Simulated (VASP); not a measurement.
AlAs, 2 atoms in the cell. The structure is orthorhombic, space group Imm2 (No. 44). Conventional cell: a = 4.003 Å, b = 4.003 Å, c = 5.661 Å, α = 90.00°, β = 90.00°, γ = 90.00°. Al (site symmetry mm2) is surrounded by 4 As at 2.33 to 2.59 Å. Around As (site symmetry mm2) lie 4 Al at 2.33 to 2.59 Å. Measurements of this composition are mostly on another form, of space group No. 216. The cell isn't the ideal one: one atom moved.

- Program: VASP 6.6.1
- Task: single point
- Functional: PBEsol
- Potentials or basis: VASP PAW PBE potentials, release 64 (Al, As)
- Cutoff: 520 eV
- k mesh: 8 × 8 × 8
- Occupations: gaussian, width 0.02 eV
- Spin: no spin polarisation
- Dipole correction: no
- Further INCAR settings: ALGO = Normal; EDIFF = 1e-06; NBANDS = 11

Potentials or basis: VASP PAW PBE potentials, release 64 (Al, As).

The run is started by

```sh
$ cat potpaw_PBE.64/Al/POTCAR potpaw_PBE.64/As/POTCAR > POTCAR
$ mpirun -np 1 vasp_std > vasp.out
```

Hardware: 1 thread of Intel(R) Xeon(R) 6975P-C (Granite Rapids), on a shared host.

Problem. How long does it take, and how much memory?

Solution. Wall time 25 s on 1 thread of Intel(R) Xeon(R) 6975P-C (Granite Rapids) (shared host), peak memory 0.2 GiB. Counts: scf iterations 12, k points 95.
